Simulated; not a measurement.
# Notes on YbFe4Ge2

```
Ge Yb Fe
1.0
     7.32818    0.00000    0.00000
     0.00000    7.32818    0.00000
     0.00000    0.00000    3.93018
Ge Yb Fe
4 2 8
Cartesian
  1.5726 5.7556 0.0000
  5.2367 5.2367 1.9651
  5.7556 1.5726 0.0000
  2.0915 2.0915 1.9651
  0.0000 0.0000 1.9651
  3.6641 3.6641 0.0000
  0.6742 2.6235 0.0000
  1.0406 4.3383 1.9651
  6.6540 4.7047 0.0000
  6.2876 2.9899 1.9651
  4.3383 1.0406 1.9651
  4.7047 6.6540 0.0000
  2.9899 6.2876 1.9651
  2.6235 0.6742 0.0000
```

Level: PBE, no spin polarisation; 420 eV; 4×4×6 Γ-centred mesh; fermi-dirac occupations (width 0.1 eV); the program, fixed geometry.

(1) What do density and ELF say about some of the short contacts?

(2) Which element gives electrons and which takes them?

(3) Which atom feels the largest force, and which way?

(4) Is it stable against the elements?

(5) Is there a gap?

Origin: a database entry at a rescaled volume. Caveats: no spin polarisation, so a magnetic state may lie lower; atoms or cell far from equilibrium; f levels without a U or exact exchange are poorly placed.

## Answers

(1) Fe–Fe at 2.48 Å: least valence density 0.36 e/Å³ and ELF 0.34 there. Ge–Fe at 2.48 Å: least valence density 0.38 e/Å³ and ELF 0.39 there. Yb–Ge at 2.96 Å: least valence density 0.17 e/Å³ and ELF 0.11 there. Both are smooth PAW fields, read partly inside the augmentation spheres.

(2) Bader charges in e: Yb +1.38, Fe -0.06, Ge -0.57. In the mean Yb gives up most and Ge takes most.

(3) The largest is on Fe7 (and as large on other atoms): 0.72 eV/Å, components (-0.58, 0.42, 0.00). It makes 22° with the line to a nearest neighbour, Fe9 at 2.48 Å, pointing towards it.

(4) -0.09 eV an atom against the elements' usual phases (free molecules for gases, crystals otherwise, with no correction for O₂ or N₂), so it is bound against them; other compounds may still compete. Relaxing would lower it.

(5) It is a metal, with about 27 states/eV a cell as the mean within 0.25 eV of the Fermi level, mostly Fe d (84 %).

Time and hardware: the run behind this (14 atoms in its input) took 8.5 min of wall time on one thread (processor not recorded). Launch command: `dft run input.yaml --threads 1 --pin off --max-ram 2560MiB --backend cpu --events-out ev --progress --plain --runs-dir out`. The program was a development build.
